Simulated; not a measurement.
# AlP: from pressures at one cell to lattice constants

```cif
data_structure
_symmetry_space_group_name_H-M 'F-43m'
_symmetry_Int_Tables_number 216
_cell_length_a 5.4510
_cell_length_b 5.4510
_cell_length_c 5.4510
_cell_angle_alpha 90.000
_cell_angle_beta 90.000
_cell_angle_gamma 90.000
_cell_volume 161.97
loop_
_atom_site_label
_atom_site_type_symbol
_atom_site_symmetry_multiplicity
_atom_site_Wyckoff_symbol
_atom_site_fract_x
_atom_site_fract_y
_atom_site_fract_z
_atom_site_occupancy
Al1 Al 4 a 0.00000 0.00000 0.00000 1
P1 P 4 c 0.25000 0.25000 0.25000 1
```

The runs use the primitive cell with vectors (0.000, 2.725, 2.725), (2.725, 0.000, 2.725), (2.725, 2.725, 0.000) Å, to which the k mesh refers.

The cell is COD entry 9008831, as deposited and not checked against the literature; nothing was relaxed. It is an old determination, and later ones may differ.

All-electron LAPW, scalar-relativistic.

Settings: a Γ-centred 12×12×12 k mesh, Fermi–Dirac smearing of 0.03 eV, basis error target 0.5 meV/atom, no spin polarisation.

With PBE, a Birch–Murnaghan fit over five volumes gives V0 = 20.87 Å³/atom, B0 = 82.4 GPa and B0′ = 4.10. At the listed cell (20.25 Å³/atom) the functionals give these pressures:

```
functional  P (GPa)
       PBE     2.68
       LDA    -0.87
    PBEsol     0.89
    r²SCAN     1.38
```

Problem. Taking the stiffness at this cell, B = B0 + B0′P = 93.5 GPa, to hold for all functionals, estimate each one's zero-pressure volume for this shape.

Solution. Murnaghan's form from the cell, V0 = V (1 − B0′P/B)^(−1/B0′), gives LDA 20.06, PBEsol 20.44, r²SCAN 20.56 Å³/atom, against 20.87 for PBE; in length, LDA -1.3 %, PBEsol -0.7 %, r²SCAN -0.5 % from PBE. Each functional's own stiffness differs, by 20 to 30 % at times, and the shifts of volume are uncertain by as much.

Problem. A second r²SCAN run at V/V(cell) = 1.04 gives -2.09 GPa. Use both r²SCAN points to improve its estimate.

Solution. The mean modulus over that step is −ΔP/Δln V = 89 GPa. A Murnaghan curve with the same B0′ through both points has B0 = 90 GPa and V0 = 20.55 Å³/atom, which confirms the first estimate of 20.56.

Time and hardware: 9 timed runs behind this (inputs of 2 atoms) needed 13 to 20 s of wall time each (median 16 s), on one thread of Arm Neoverse V1 (where recorded). Launch command of the longest: `dft run input.yaml --threads 1 --pin off --max-ram 2048MiB --backend cpu --events-out ev --progress --plain --runs-dir out`. Some hosts were shared, and the program was a development build.
